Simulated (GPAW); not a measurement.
Crystal: CuO.

```
Cu O
1.0
     0.00000    2.11656    2.11656
     2.11656    0.00000    2.11656
     2.11656    2.11656    0.00000
Cu O
1 1
Direct
  0.02950 0.02810 0.90803
  0.47050 0.47190 0.59197
```

The cell comes from a database or a generator and needn't be the stable form of this composition.

The cell isn't the ideal one: atom 2 moved 0.45 Å.

Base run:

| Property | Result |
| --- | --- |
| Program | GPAW 26.7.0 |
| Functional | PBE |
| Potentials or basis | GPAW PAW data sets (gpaw-data 1.2.1) |
| Cutoff | 800 eV |
| Basis | pw |
| k mesh | 11 × 11 × 11 |
| Occupations | fermi-dirac, width 0.05 eV |
| Spin | no spin polarisation |

Its results: band gap on the k mesh none (metal or under the smearing width); pressure 21.2 GPa; largest force 1.129 eV/Å.

The run is repeated on the same cell with these changes: functional from PBE to TPSS; dispersion from none to D3(BJ). What comes out?

Band gap on the k mesh none (metal or under the smearing width); pressure 10.2 GPa; largest force 1.287 eV/Å.

Several settings changed at once, so the effect can't be laid on one alone.

Caveats: with this Cu data set, volumes or pressures lay over 1.5 % or 2 GPa off other programs in two to four cells of ten; an odd number of electrons without spin polarisation forces a metal; a magnetic or distorted state may lie lower; the run has no spin polarisation; semilocal functionals often make such compounds metallic where correlation or magnetic order opens a gap, which also shifts bond lengths; so large a pressure means that the cell lies far from this level's equilibrium, or that cutoff or potentials fall short (some runs); the PAW data sets were made with another functional, which shifts forces and pressure a little (some runs).

Wall time of the runs with 2 atoms in the input: PBE single point, 2.8 min; TPSS+D3(BJ) single point, 11 min. They ran on one thread of AMD EPYC 7R13 (Zen 3). This isn't a like-for-like benchmark. The hosts were shared with other jobs.
